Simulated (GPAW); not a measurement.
# Cu3Pt (Pm-3m) in GPAW: reference runs

Reference runs on Cu3Pt: the cell as given and a disturbed copy.

All numbers are computed with GPAW 26.7.0; they aren't measurements. Logs are shortened: lines on timing, memory, paths and dates and some standing lists are left out, and cuts for length are marked. The log counts tension as positive stress, the text compression.

## (1) The crystal as given

It takes space group Pm-3m (No. 221, cubic). The conventional cell has a = 3.710 Å, b = 3.710 Å, c = 3.710 Å, α = 90.00°, β = 90.00°, γ = 90.00°. Pt (site symmetry m-3m) has 12 Cu at 2.62 Å as nearest neighbours. Cu (site symmetry 4/mmm) is surrounded by 4 Pt at 2.62 Å and 8 Cu at 2.62 Å.

## (2) Single point, PBEsol

run.py

```python
from ase import Atoms
from ase.dft.bandgap import bandgap
from ase.io import write
from ase.units import Bohr, GPa
from gpaw import GPAW, PW, setup_paths
from gpaw.elf import elf_from_dft_calculation

setup_paths.insert(0, '.')

atoms = Atoms(['Pt', 'Cu', 'Cu', 'Cu'],
              cell=[[3.71, 0.0, 0.0],
                    [0.0, 3.71, 0.0],
                    [0.0, 0.0, 3.71]],
              scaled_positions=[[0.0, 0.0, 0.0],
                                [0.5, 0.5, 0.0],
                                [0.5, 0.0, 0.5],
                                [0.0, 0.5, 0.5]],
              pbc=True)

calc = GPAW(mode=PW(600),
            xc='PBEsol',
            kpts={'size': (7, 7, 7), 'gamma': True},
            occupations={'name': 'fermi-dirac', 'width': 0.05},
            nbands=45,
            convergence={'density': 1e-05, 'energy': 1e-05},
            maxiter=150,
            txt='gpaw.txt')
atoms.calc = calc
energy = atoms.get_potential_energy()
forces = atoms.get_forces()
stress = atoms.get_stress()
calc.write('gs.gpw')
write('result.traj', atoms)
print(f'Energy: {energy:.6f} eV')
print('Forces (eV/A):')
print(forces.round(4))
print('Stress (GPa):', (stress / GPa).round(3))
print('Fermi level:', round(calc.get_fermi_level(), 4), 'eV')
print(f'Gap: {bandgap(calc)[0]:.4f} eV, direct: {bandgap(calc, direct=True)[0]:.4f} eV')

# fields on the real-space grid
write('density.cube', atoms, data=calc.get_pseudo_density() * Bohr**3)
write('potential.cube', atoms, data=calc.get_electrostatic_potential())
write('elf.cube', atoms, data=elf_from_dft_calculation(calc).data)
```

Potentials or basis: PAW data sets generated in the run's folder for this functional, pw.

Launch:

```
$ gpaw-setup -f PBEsol Cu Pt
$ OMP_NUM_THREADS=1 python run.py
```

gpaw.txt:

```text
__  _  _
 | _ |_)|_||  |
 |__||  | ||/\| - 26.7.0

Input parameters:
  mode=PW(ecut=600.0),
  convergence={'density': 1e-05, 'energy': 1e-05},
  kpts=MonkhorstPack(size=(7, 7, 7), gamma=True),
  maxiter=150,
  nbands=45,
  occupations=Occupations(name='fermi-dirac', width=0.05),
  xc=XC(name='PBEsol')

Diagonalizing LCAO Hamiltonian
Converting LCAO to pw mode
   .--------.
  /|        |
 * |        |
 | |        |
 |Cu        |
 | .-Cu-----.
 |/    Cu  /
 Pt-------*

Atoms  # Å, Bohr magnetons
|   | symbol |        x |        y |        z |    initial magnetic moments |
|---|--------|----------|----------|----------|-----------------------------|
| 0 |     Pt | 0.000000 | 0.000000 | 0.000000 | ( 0.0000,  0.0000,  0.0000) |
| 1 |     Cu | 1.855000 | 1.855000 | 0.000000 | ( 0.0000,  0.0000,  0.0000) |
| 2 |     Cu | 1.855000 | 0.000000 | 1.855000 | ( 0.0000,  0.0000,  0.0000) |
| 3 |     Cu | 0.000000 | 1.855000 | 1.855000 | ( 0.0000,  0.0000,  0.0000) |

Unit cell  # Å
| periodic |        x |        y |        z |  lengths |    angles |
|----------|----------|----------|----------|----------|-----------|
|      yes | 3.710000 | 0.000000 | 0.000000 | 3.710000 | 90.000000 |
|      yes | 0.000000 | 3.710000 | 0.000000 | 3.710000 | 90.000000 |
|      yes | 0.000000 | 0.000000 | 3.710000 | 3.710000 | 90.000000 |

Number of symmetries: 48
Symmetry operations  # r_c * U_cc + t_c -> r_c
|    | kind |            matrix            |
|----|------|------------------------------|
|  0 |  E   |  1, 0, 0,  0, 1, 0,  0, 0, 1 |
|  1 |  σ   |  1, 0, 0,  0, 1, 0,  0, 0,-1 |
|  2 |  σ   |  1, 0, 0,  0, 0, 1,  0, 1, 0 |
|  3 |  C4  |  1, 0, 0,  0, 0, 1,  0,-1, 0 |
|  4 |  C4  |  1, 0, 0,  0, 0,-1,  0, 1, 0 |
|  5 |  σ   |  1, 0, 0,  0, 0,-1,  0,-1, 0 |
|  6 |  σ   |  1, 0, 0,  0,-1, 0,  0, 0, 1 |
|  7 |  C2  |  1, 0, 0,  0,-1, 0,  0, 0,-1 |
|  8 |  σ   |  0, 1, 0,  1, 0, 0,  0, 0, 1 |
|  9 |  C2  |  0, 1, 0,  1, 0, 0,  0, 0,-1 |
| 10 |  C3  |  0, 1, 0,  0, 0, 1,  1, 0, 0 |
| 11 |  S6  |  0, 1, 0,  0, 0, 1, -1, 0, 0 |
| 12 |  S6  |  0, 1, 0,  0, 0,-1,  1, 0, 0 |
| 13 |  C3  |  0, 1, 0,  0, 0,-1, -1, 0, 0 |
| 14 |  C4  |  0, 1, 0, -1, 0, 0,  0, 0, 1 |
| 15 |  S4  |  0, 1, 0, -1, 0, 0,  0, 0,-1 |
| 16 |  C3  |  0, 0, 1,  1, 0, 0,  0, 1, 0 |
| 17 |  S6  |  0, 0, 1,  1, 0, 0,  0,-1, 0 |
| 18 |  σ   |  0, 0, 1,  0, 1, 0,  1, 0, 0 |
| 19 |  C4  |  0, 0, 1,  0, 1, 0, -1, 0, 0 |
| 20 |  C2  |  0, 0, 1,  0,-1, 0,  1, 0, 0 |
| 21 |  S4  |  0, 0, 1,  0,-1, 0, -1, 0, 0 |
| 22 |  S6  |  0, 0, 1, -1, 0, 0,  0, 1, 0 |
| 23 |  C3  |  0, 0, 1, -1, 0, 0,  0,-1, 0 |
| 24 |  S6  |  0, 0,-1,  1, 0, 0,  0, 1, 0 |
| 25 |  C3  |  0, 0,-1,  1, 0, 0,  0,-1, 0 |
| 26 |  C4  |  0, 0,-1,  0, 1, 0,  1, 0, 0 |
| 27 |  σ   |  0, 0,-1,  0, 1, 0, -1, 0, 0 |
| 28 |  S4  |  0, 0,-1,  0,-1, 0,  1, 0, 0 |
| 29 |  C2  |  0, 0,-1,  0,-1, 0, -1, 0, 0 |
| 30 |  C3  |  0, 0,-1, -1, 0, 0,  0, 1, 0 |
| 31 |  S6  |  0, 0,-1, -1, 0, 0,  0,-1, 0 |
| 32 |  C4  |  0,-1, 0,  1, 0, 0,  0, 0, 1 |
| 33 |  S4  |  0,-1, 0,  1, 0, 0,  0, 0,-1 |
| 34 |  S6  |  0,-1, 0,  0, 0, 1,  1, 0, 0 |
| 35 |  C3  |  0,-1, 0,  0, 0, 1, -1, 0, 0 |
| 36 |  C3  |  0,-1, 0,  0, 0,-1,  1, 0, 0 |
| 37 |  S6  |  0,-1, 0,  0, 0,-1, -1, 0, 0 |
| 38 |  σ   |  0,-1, 0, -1, 0, 0,  0, 0, 1 |
| 39 |  C2  |  0,-1, 0, -1, 0, 0,  0, 0,-1 |
| 40 |  σ   | -1, 0, 0,  0, 1, 0,  0, 0, 1 |
| 41 |  C2  | -1, 0, 0,  0, 1, 0,  0, 0,-1 |
| 42 |  C2  | -1, 0, 0,  0, 0, 1,  0, 1, 0 |
| 43 |  S4  | -1, 0, 0,  0, 0, 1,  0,-1, 0 |
| 44 |  S4  | -1, 0, 0,  0, 0,-1,  0, 1, 0 |
[... 75 lines left out ...]

  Cu:
    name:    Copper
    Z:       29.0
    valence: 11
    core:    18
    charge:  0.0  # [|e|]
    compensation charges:
      type: gauss
      rc: 0.33  # [Å]
      lmax: 2
    cutoffs:
      filter: 2.06  # [Å]
      core: 2.43  # [Å]
    projectors
    | kind |    occ | energy [eV] | rcut [Å] |
    |------|--------|-------------|----------|
    |   4s |  1.000 |      -4.607 |    1.164 |
    |   4p |  0.000 |      -0.637 |    1.164 |
    |   3d | 10.000 |      -5.060 |    1.058 |
    |    s |        |      22.604 |    1.164 |
    |    p |        |      26.574 |    1.164 |
    |    d |        |      22.151 |    1.058 |

    Using partial waves for Cu as LCAO basis

Reference energy: -635189.032471  # eV

eigensolver:
  PPCG
  Converge bands: occupied
  niter=2

density mixing:
  MSR1-Mixer
  Pratt-step length: 0.05
  Maximum mixing coefficient: 0.75
  Old densities: 10
  SVD Regularization: 0.005
  Good broyden scale: 1.0
  Trust region scale: 1.0
  Backstep threshold: 4.0
  History deletion threshold: 6.0
  Fourier metric: weight=20.0, sigma=0.015

occupation numbers:
  Fermi-Dirac:
    width: 0.0500  # eV

poisson solver:
  ecut: 4800.0  # eV

xc functional:
  name: PBEsol with 2 nearest neighbor stencil

convergence criteria:
- Maximum integral of absolute [dens]ity change: 1e-05 electrons / valence electron
- Maximum [total energy] change in last 3 cyles: 1e-05 eV / valence electron
- Maximum integral of absolute [eigenst]ate change: 4e-08 eV^2 / valence electron
maximum number of iterations: 150

SCF iterations
|iter     | |      energy | eigst |  dens |
|---------|-|-------------|-------|-------|
|iter:   1| |  -23.863782 | +0.34 |       |
|iter:   2| |  -22.643694 | -1.95 | -0.98 |
|iter:   3| |  -20.672348 | -1.46 | -1.05 |
|iter:   4| |  -20.515687 | -3.21 | -1.78 |
|iter:   5| |  -20.481722 | -3.26 | -2.07 |
|iter:   6| |  -20.465365 | -3.75 | -2.12 |
|iter:   7| |  -20.464948 | -4.68 | -2.74 |
|iter:   8| |  -20.464881c| -5.02 | -3.08 |
|iter:   9| |  -20.464887c| -6.74 | -4.11 |
|iter:  10| |  -20.464882c| -7.15 | -4.44 |
|iter:  11| |  -20.464882c| -8.15c| -5.22c|

Converged in 11 steps
Energy contributions relative to reference atoms: (reference = -635189.032471)

Energy contributions:
  Kinetic:         -49.196344
  Coulomb:          38.678055
  Zero:             -0.390218
  External:          0.000000
  Xc:               -9.547390
  Entropy:          -0.017971
  Spinorbit:         0.000000
  ----------------------------
  Free energy:     -20.473868
  Extrapolated:    -20.464882

dipole moment: (-20.784867, -20.784867, -20.784867)  # |e|*Ang

Fermi level: 8.601
Eigenvalues  # (at kpt = [0.000, 0.000, 0.000])
| band index |      eig [eV] | occ [0-2] |
|------------|---------------|-----------|
|          0 |       -43.610 |     2.000 |
|        ... |               |           |
|         16 |         7.395 |     2.000 |
|         17 |         7.395 |     2.000 |
|         18 |         7.395 |     2.000 |
|         19 |         7.922 |     2.000 |
|         20 |         7.922 |     2.000 |
|         21 |         8.479 |     1.841 |
[... 8 lines left out ...]
|         30 |        20.274 |     0.000 |
|         31 |        20.274 |     0.000 |
|        ... |               |           |
|         44 |        32.943 |     0.000 |

No gap
No difference between direct/indirect transitions

Forces  # eV/Ang
|        x |        y |        z |
|----------|----------|----------|
|  0.00000 |  0.00000 |  0.00000 |  # Pt   0
|  0.00000 |  0.00000 | -0.00000 |  # Cu   1
| -0.00000 | -0.00000 |  0.00000 |  # Cu   2
| -0.00000 | -0.00000 | -0.00000 |  # Cu   3

Stress tensor  # eV/Ang^3
|        x |        y |        z |
|----------|----------|----------|
| 0.029004 | 0.000000 | 0.000000 |
| 0.000000 | 0.029004 | 0.000000 |
| 0.000000 | 0.000000 | 0.029004 |

# Writing to gs.gpw (mode='')
```

stdout:

```text
Energy: -20.464882 eV
Forces (eV/A):
[[ 0.  0.  0.]
 [ 0.  0. -0.]
 [-0. -0.  0.]
 [-0. -0. -0.]]
Stress (GPa): [4.647 4.647 4.647 0.    0.    0.   ]
Fermi level: 8.6012 eV
Gap: 0.0000 eV, direct: 0.0000 eV
```

Run time: 27 s. Hardware: 1 thread of Intel Xeon Platinum 8488C (Sapphire Rapids), shared host; peak memory 0.18 GiB.

What came out:

```
Free energy            : -20.4739 eV
Pressure               : -4.6 GPa
Band gap on the k mesh : none (metal or under the smearing width)
```

Levels at points of the mesh, in eV from the Fermi level:
```tsv
k point	band 21	band 22	band 23	band 24	band 25	band 26	band 27	band 28
(0.00, 0.00, 0.00)	-0.68	-0.12	-0.12	-0.12	1.84	1.84	1.84	7.17
```

Caveat: with these Cu and Au data sets, volumes or pressures lay over 1.5 % or 2 GPa off other programs in two to four cells of ten. Spin-orbit coupling is left out, which matters for the levels of Pt.

## (3) Single point, PBEsol (atoms moved at random, drawn with an rms of 0.05 Å)

run.py

```python
from ase import Atoms
from ase.dft.bandgap import bandgap
from ase.io import write
from ase.units import GPa
from gpaw import GPAW, PW, setup_paths

setup_paths.insert(0, '.')

atoms = Atoms(['Pt', 'Cu', 'Cu', 'Cu'],
              cell=[[3.71, 0.0, 0.0],
                    [0.0, 3.71, 0.0],
                    [0.0, 0.0, 3.71]],
              scaled_positions=[[0.008713, -0.006233, -0.007631],
                                [0.503091, 0.504309, 0.005505],
                                [0.487351, 0.005967, 0.503761],
                                [0.010867, 0.504933, 0.524035]],
              pbc=True)

calc = GPAW(mode=PW(600),
            xc='PBEsol',
            kpts={'size': (7, 7, 7), 'gamma': True},
            occupations={'name': 'fermi-dirac', 'width': 0.05},
            nbands=45,
            convergence={'density': 1e-05, 'energy': 1e-05},
            maxiter=150,
            txt='gpaw.txt')
atoms.calc = calc
energy = atoms.get_potential_energy()
forces = atoms.get_forces()
stress = atoms.get_stress()
calc.write('gs.gpw')
write('result.traj', atoms)
print(f'Energy: {energy:.6f} eV')
print('Forces (eV/A):')
print(forces.round(4))
print('Stress (GPa):', (stress / GPa).round(3))
print('Fermi level:', round(calc.get_fermi_level(), 4), 'eV')
print(f'Gap: {bandgap(calc)[0]:.4f} eV, direct: {bandgap(calc, direct=True)[0]:.4f} eV')
```

Potentials or basis: PAW data sets generated in the run's folder for this functional, pw.

Launch:

```
$ gpaw-setup -f PBEsol Cu Pt
$ OMP_NUM_THREADS=1 python run.py
```

gpaw.txt:

```text
__  _  _
 | _ |_)|_||  |
 |__||  | ||/\| - 26.7.0

Input parameters:
  mode=PW(ecut=600.0),
  convergence={'density': 1e-05, 'energy': 1e-05},
  kpts=MonkhorstPack(size=(7, 7, 7), gamma=True),
  maxiter=150,
  nbands=45,
  occupations=Occupations(name='fermi-dirac', width=0.05),
  xc=XC(name='PBEsol')

Diagonalizing LCAO Hamiltonian
Converting LCAO to pw mode
   Pt-------.
  /|        |
 * |        |
 |Cu        |
 | | Cu     |
 | .--------.
 |/    Cu  /
 *--------*

Atoms  # Å, Bohr magnetons
|   | symbol |        x |         y |         z |    initial magnetic moments |
|---|--------|----------|-----------|-----------|-----------------------------|
| 0 |     Pt | 0.032325 | -0.023124 | -0.028311 | ( 0.0000,  0.0000,  0.0000) |
| 1 |     Cu | 1.866468 |  1.870986 |  0.020424 | ( 0.0000,  0.0000,  0.0000) |
| 2 |     Cu | 1.808072 |  0.022138 |  1.868953 | ( 0.0000,  0.0000,  0.0000) |
| 3 |     Cu | 0.040317 |  1.873301 |  1.944170 | ( 0.0000,  0.0000,  0.0000) |

Unit cell  # Å
| periodic |        x |        y |        z |  lengths |    angles |
[... 162 lines left out ...]

Energy contributions:
  Kinetic:         -47.653811
  Coulomb:          37.392041
  Zero:             -0.393229
  External:          0.000000
  Xc:               -9.717589
  Entropy:          -0.018204
  Spinorbit:         0.000000
  ----------------------------
  Free energy:     -20.390792
  Extrapolated:    -20.381690

dipole moment: (-19.987471, 4.532768, 4.460399)  # |e|*Ang

Fermi level: 8.607
Eigenvalues  # (at kpt = [0.000, 0.000, 0.000])
| band index |      eig [eV] | occ [0-2] |
|------------|---------------|-----------|
|          0 |       -43.621 |     2.000 |
|        ... |               |           |
|         16 |         7.383 |     2.000 |
|         17 |         7.392 |     2.000 |
|         18 |         7.394 |     2.000 |
|         19 |         7.889 |     2.000 |
|         20 |         7.919 |     2.000 |
|         21 |         8.457 |     1.906 |
[... 8 lines left out ...]
|         30 |        20.301 |     0.000 |
|         31 |        20.334 |     0.000 |
|        ... |               |           |
|         44 |        33.032 |     0.000 |

No gap
No difference between direct/indirect transitions

Forces  # eV/Ang
|        x |        y |        z |
|----------|----------|----------|
| -0.54362 |  0.44714 |  0.87191 |  # Pt   0
|  0.20464 | -0.19518 |  0.15582 |  # Cu   1
|  0.61695 | -0.01759 | -0.24900 |  # Cu   2
| -0.27801 | -0.23445 | -0.77887 |  # Cu   3

Stress tensor  # eV/Ang^3
|        x |         y |         z |
|----------|-----------|-----------|
| 0.024036 |  0.000450 |  0.002063 |
| 0.000450 |  0.020496 | -0.003196 |
| 0.002063 | -0.003196 |  0.021617 |

# Writing to gs.gpw (mode='')
```

Run time: 3.2 min. Hardware: 1 thread of Intel Xeon Platinum 8488C (Sapphire Rapids), shared host; peak memory 0.43 GiB.

What came out:

```yaml
Free_energy: -20.3908 eV
Pressure: -3.5 GPa
Largest_force: 1.121 eV/Å
Band_gap_on_the_k_mesh: none (metal or under the smearing width)
```

Forces on the atoms (eV/Å):
```
Pt  -0.544  0.447  0.872
Cu   0.205 -0.195  0.156
Cu   0.617 -0.018 -0.249
Cu  -0.278 -0.234 -0.779
```

Stress tensor (GPa, compression positive):
```
-3.85 -0.07 -0.33
-0.07 -3.28  0.51
-0.33  0.51 -3.46
```

Caveat: with these Cu and Au data sets, volumes or pressures lay over 1.5 % or 2 GPa off other programs in two to four cells of ten.
